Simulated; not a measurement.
# TiPd (Pm-3m): single point with PBEsol

Aim: the single point of TiPd with PBEsol.

Everything below comes from runs of the program. Logs are shortened: lines on timing, memory, paths and dates and some standing lists are left out, and cuts for length are marked.

**1. The cell of the first run**

Symmetry: Pm-3m, No. 221, cubic system. The conventional cell has a = 3.180 Å, b = 3.180 Å, c = 3.180 Å, α = 90.00°, β = 90.00°, γ = 90.00°. Pd (site symmetry m-3m) has 8 Ti at 2.75 Å as nearest neighbours. Around Ti (site symmetry m-3m) lie 8 Pd at 2.75 Å.

**2. Single point, PBEsol (strain_z = 0)**

Input file input.yaml:

```yaml
crystal:
  lattice:
    - [3.18, 0.0, 0.0]
    - [0.0, 3.18, 0.0]
    - [0.0, 0.0, 3.18]
  atoms:
    - { symbol: Pd, position: [0.0, 0.0, 0.0] }
    - { symbol: Ti, position: [0.5, 0.5, 0.5] }
kpoints:
  mp_grid: { grid: [8, 8, 8] }
scf:
  occupations: { method: fermi_dirac, width: 0.05 }
hamiltonian:
  xc: pbesol
  pseudopotentials: { kind: all_electron, lapw: { basis_error: 0.001 } }
output:
  forces: true
  stress: true
  eigenvalues: true
```

Potentials or basis: all-electron LAPW, scalar-relativistic.

Command:

```sh
$ dft run input.yaml --threads 1 --pin off --max-ram 3072MiB --backend cpu --events-out ev --progress --plain --runs-dir out
```

What it wrote:

```text
Warning: RAYON_NUM_THREADS=1 ignored (pool sized by the plan → 1); use --threads N
LAPW: plane waves up to 8.149 Å⁻¹, error target 1.0e-3 eV per atom; small_component_spin mean_spin; Ti in spheres of 1.346 Å, 12 of its electrons in bands, Dirac shells []; Pd in spheres of 1.408 Å, 28 of its electrons in bands, Dirac shells [] (how accurate: hamiltonian.pseudopotentials.lapw.basis_error, Limitations)
Engine: dft, x86_64-unknown-linux-gnu
Pseudopotentials: kind: all_electron
Pseudopotential: Pd, LAPW, valence charge 28, lapw/all_electron/scalar/gaussian/Pd, Koelling and Harmon's equation, gaussian nucleus
Pseudopotential: Ti, LAPW, valence charge 12, lapw/all_electron/scalar/gaussian/Ti, Koelling and Harmon's equation, gaussian nucleus
Functional definition: PBEsol
  exchange = pbesol_x
  correlation = pbesol_c
Crystal: 2 atoms, lattice volume = 32.157 Å³
Basis set: ecut = 253.0266100398489 eV, 305 PW (Γ), exchange–correlation at level 2
Bands: 24, of which v1, the nominal top of the filled ones, is band 20 counted from 1 (19 counted from 0)
Symmetry: 48 space group operations
Space group: Pm-3m (ITA 221), of the structure as read, at distance tolerance 3.2e-5 Å
k-points: 35 of 512
Non-local potential: Pd, projectors of the file, none
Non-local potential: Ti, projectors of the file, none
Initial density: superposition of atomic densities (chi_scale 0.1, normalization cell, long waves kept (reshape's long-wave potential 0.00 eV rms))
Initial wavefunctions: plane waves of lowest kinetic energy (no species holds an atomic orbital)
Functional: x = pbesol(κ = 0.804, μ = 0.12345679012345678), c = pbesol(β = 0.046)
iter 1 solved again at ethr=4.94e-2 eV; its pass at ethr=1.00e-1 eV (dr2=1.98e1 eV) is discarded
SCF iter   1: F=—  HF=-160454.135460 eV  |F-HF|=—  |Δ(HF+E_count)|=         —  Δρ=1.84e-1  dr2=1.98e1  ethr=4.94e-2  ⟨swp⟩=2.0  Hψ=5466  notcnv=0
preconditioner: auto → Kerker (q_TF=auto, 2.829 Å⁻¹)  [metal: Δε(μ)=0.031 eV  Ē_g=3.829 eV  σ=0.050 eV  W_gap=0.15  n_scr=18 (ndim 8)  ℏωp=24.5 eV  f_vac=0.000  D(μ)=5.65/eV (n_scr^D=92)]
SCF iter   2: F=—  HF=-160472.526110 eV  |F-HF|=—  |Δ(HF+E_count)|=    1.84e1  Δρ=1.55e-1  dr2=1.38e1  ethr=4.94e-2  ⟨swp⟩=3.0  Hψ=2564  notcnv=0
preconditioner: auto → Resta (q_TF=auto, 2.829 Å⁻¹)  ε∞=3.6  [insulator: Δε(μ)=0.260 eV  Ē_g=18.015 eV  σ=0.050 eV  W_gap=0.86  n_scr=18 (ndim 8)  ℏωp=29.3 eV  f_vac=0.000  D(μ)=0.37/eV (n_scr^D=0)  ε∞_Penn≈3.6]
SCF iter   3: F=—  HF=-160454.011874 eV  |F-HF|=—  |Δ(HF+E_count)|=    1.85e1  Δρ=9.83e-2  dr2=5.72e0  ethr=3.44e-2  ⟨swp⟩=2.1  Hψ=2491  notcnv=0
iter 4 solved again at ethr=1.14e-4 eV; its pass at ethr=1.43e-2 eV (dr2=4.56e-2 eV) is discarded
SCF iter   4: F=—  HF=-160449.162234 eV  |F-HF|=—  |Δ(HF+E_count)|=    4.85e0  Δρ=9.75e-3  dr2=4.56e-2  ethr=1.14e-4  ⟨swp⟩=2.2  Hψ=4365  notcnv=0
SCF iter   5: F=—  HF=-160449.005026 eV  |F-HF|=—  |Δ(HF+E_count)|=         —  Δρ=4.73e-3  dr2=7.05e-3  ethr=1.14e-4  ⟨swp⟩=2.9  Hψ=2723  notcnv=0
the basis was enlarged: its passes take 61.5 KiB over the memory plan, 1 of 1 planned eigensolver slots
SCF iter   6: F=—  HF=-160449.001786 eV  |F-HF|=—  |Δ(HF+E_count)|=   3.24e-3  Δρ=1.40e-3  dr2=1.02e-3  ethr=1.76e-5  ⟨swp⟩=2.1  Hψ=2555  notcnv=0
SCF iter   7: F=—  HF=-160449.001498 eV  |F-HF|=—  |Δ(HF+E_count)|=   2.89e-4  Δρ=1.06e-3  dr2=6.43e-4  ethr=2.55e-6  ⟨swp⟩=2.0  Hψ=2553  notcnv=0
SCF iter   8: F=—  HF=-160449.001328 eV  |F-HF|=—  |Δ(HF+E_count)|=   1.69e-4  Δρ=6.81e-5  dr2=2.57e-6  ethr=1.61e-6  ⟨swp⟩=2.0  Hψ=2555  notcnv=0
SCF iter   9: F=—  HF=-160449.001334 eV  |F-HF|=—  |Δ(HF+E_count)|=   5.91e-6  Δρ=1.79e-4  dr2=2.01e-5  ethr=6.42e-9  ⟨swp⟩=2.9  Hψ=2595  notcnv=0
SCF iter  10: F=—  HF=-160449.001329 eV  |F-HF|=—  |Δ(HF+E_count)|=   5.33e-6  Δρ=8.03e-5  dr2=4.10e-6  ethr=6.42e-9  ⟨swp⟩=2.1  Hψ=2556  notcnv=0
SCF iter  11: F=-160449.001328 eV  HF=-160449.001328 eV  |F-HF|=3.55e-8  |Δ(HF+E_count)|=   1.32e-6  Δρ=4.92e-6  dr2=1.55e-8  ethr=6.42e-9  ⟨swp⟩=2.0  Hψ=2554  notcnv=0
SCF 1 converged in 11 iterations: F = -160449.001328 eV  dr2 = 1.55e-8
SCF converged after 11 iterations
Free energy (F): -160449.001328 eV
Harris-Foulkes:  -160449.001328 eV  (|F-HF|=3.55e-8)
Internal energy: -160448.972285 eV  (E = F + TS)
E sigma→0 (E₀):  -160448.986806 eV
Entropy (-TS):   -0.029043 eV (-14.522 meV/atom)
Fermi energy:    17.756181 eV
--- Per-component energies (eV) ---
  E_band       = -3379.239545
  E_kinetic    = 166641.780544
  E_xc         = -4976.182008
  E_electrostatic = -322114.570821  (all electrons and nuclei)
  E_smearing   = -0.029043  (= −TS)
  E_closure    = 0.000000  (closes the sum)
  E_atoms      = -160436.402818  (free atoms, spherical and without spin; not in F)
  Σ components = -160449.001328   (vs F -160449.001328, Δ=0.00e0)
  Basis errors (estimates in eV, not in F): energy 2.0e-4 per atom: plane waves 1.7e-4 (8.8e-5 summed), levels above the bands 2.0e-22, relativity 1.4e-8, radial functions 3.4e-5, core shells 2.1e-7; eigenvalues (radial functions only) 1.9e-6; not estimated: angular momenta, meshes, grids; target (lapw.basis_error) 1.0e-3; muffin-tin radii Ti 1.346 Å, Pd 1.408 Å
--- Forces (eV/Å), atoms counted from 1 ---
  atom   1  Pd    -0.00000000    -0.00000000     0.00000000
  atom   2  Ti    -0.00000000    -0.00000000     0.00000000
  max |Σ_I F_I| component: 5.52e-30 eV/Å
--- Stress (GPa, compression-positive) ---
       -6.872202      -0.000000       0.000000
       -0.000000      -6.872202       0.000000
        0.000000       0.000000      -6.872202
  P = ⅓ Tr σ = -6.8722 GPa (-68.722 kbar)
--- Band table (eV; the first three rows and the last of 35) ---
  k-point 0: bands = ["-307.6459", "-307.6459", "-307.6459", "-307.6337", "-307.6337", "-67.2220", "-39.5096", "-32.9420", "-32.9420", "-32.9420", "-15.7684", "-15.7684", "-15.7684", "10.4612", "12.6962", "12.6962", "14.7923", "14.7923", "14.7923", "18.2343", "18.2343", "19.9052", "19.9052", "19.9052"]
  k-point 1: bands = ["-307.6459", "-307.6459", "-307.6459", "-307.6337", "-307.6337", "-67.2217", "-39.5079", "-32.9477", "-32.9414", "-32.9414", "-15.7925", "-15.7672", "-15.7672", "10.7409", "12.7997", "12.8560", "14.7450", "14.7450", "14.8439", "18.0698", "18.2893", "19.5537", "19.5537", "19.8222"]
  k-point 2: bands = ["-307.6459", "-307.6459", "-307.6459", "-307.6337", "-307.6337", "-67.2208", "-39.5039", "-32.9614", "-32.9399", "-32.9399", "-15.8503", "-15.7645", "-15.7645", "11.5134", "13.0781", "13.2773", "14.6351", "14.6351", "14.9754", "17.6440", "18.3213", "18.8800", "18.8800", "19.6153"]
  k-point 34: bands = ["-307.6459", "-307.6459", "-307.6459", "-307.6337", "-307.6337", "-67.2151", "-39.4685", "-32.9770", "-32.9770", "-32.9770", "-15.8967", "-15.8967", "-15.8967", "13.4434", "13.4434", "13.4434", "15.9195", "15.9195", "16.1028", "16.1028", "16.1028", "20.0982", "20.0982", "24.4947"]
```

Wall time 20 s (1 thread of AMD EPYC (Zen 3), shared host); peak memory 0.33 GiB.

What came out:

```
Free energy            : -160449.0013 eV
Pressure               : -6.9 GPa
Band gap on the k mesh : none (metal or under the smearing width)
```

Levels at points of the mesh, in eV from the Fermi level:
| k point | band 16 | band 17 | band 18 | band 19 | band 20 | band 21 | band 22 | band 23 | band 24 |
| --- | --- | --- | --- | --- | --- | --- | --- | --- | --- |
| (0.00, 0.00, 0.00) | -5.06 | -2.96 | -2.96 | -2.96 | 0.48 | 0.48 | 2.15 | 2.15 | 2.15 |
| (0.00, 0.00, -0.50) | -3.46 | -3.27 | -3.27 | -2.57 | -0.82 | -0.53 | 0.39 | 0.39 | 1.55 |
| (0.00, -0.50, -0.50) | -3.89 | -3.89 | -1.88 | -0.70 | 0.48 | 0.48 | 0.90 | 2.18 | 2.18 |
| (-0.50, -0.50, -0.50) | -4.31 | -1.84 | -1.84 | -1.65 | -1.65 | -1.65 | 2.34 | 2.34 | 6.74 |
